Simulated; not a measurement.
# CuPd under changes of volume

One of the cells (13.140 Å³/atom); the others are scaled copies at fixed shape and fractional positions:

```
CELL_PARAMETERS angstrom
1.34549 0.77682 4.19064
-1.34549 0.77682 4.19064
0.00000 -1.55363 4.19064
ATOMIC_POSITIONS crystal
Pd 0.50000 0.50000 0.50000
Cu 0.00000 0.00000 0.00000
```

The cell comes from a database or a generator and needn't be the stable form of this composition.

- Program: an electronic-structure code
- Functional: PBE0
- Potentials or basis: built-in PAW
- Cutoff: 420 eV (not typed: the program's choice for these potentials)
- k mesh: 6 × 6 × 6
- Occupations: fermi-dirac, width 0.05 eV
- Spin: no spin polarisation

```tsv
volume (Å³/atom)	energy over the lowest point (meV/atom)	pressure (GPa)
12.604	38.04	13.9
12.872	18.56	9.4
13.140	6.31	5.4
13.408	?	?
13.676	0.00	-1.3
```

Task: What does the run at 13.408 Å³/atom give?

Result: Energy over the lowest point 0.39 meV/atom; pressure 1.8 GPa.

Worked out: A Birch-Murnaghan fit of order 2 (a polynomial in V^(-2/3)) to the other rows has its minimum at 13.55 Å³/atom with B0 = V·E''(V) = 165 GPa at fixed shape and positions, which overstates the stiffness. It gives 0.26 meV/atom at 13.408 Å³/atom, against the run's 0.39, and -dE/dV = 1.8 GPa, against 1.8.

Energies are extrapolated to zero smearing.

Caveats: all runs use coarse meshes; the PAW data sets come from PBE, with cores solved anew for the run's functional, which leaves a small shift of forces and pressure; the thresholds are loose for stress.

Cost: 5 timed runs behind this (PBE0 single point; inputs of 2 atoms) took 24 to 37 s of wall time each (median 26 s), on 2 threads of AMD EPYC 7R13 (Zen 3). Launch command: `dft run input.yaml --threads 2 --pin off --max-ram 5632MiB --backend cpu --events-out ev --progress --plain --runs-dir out`. The hosts were shared, and the program was a development build.
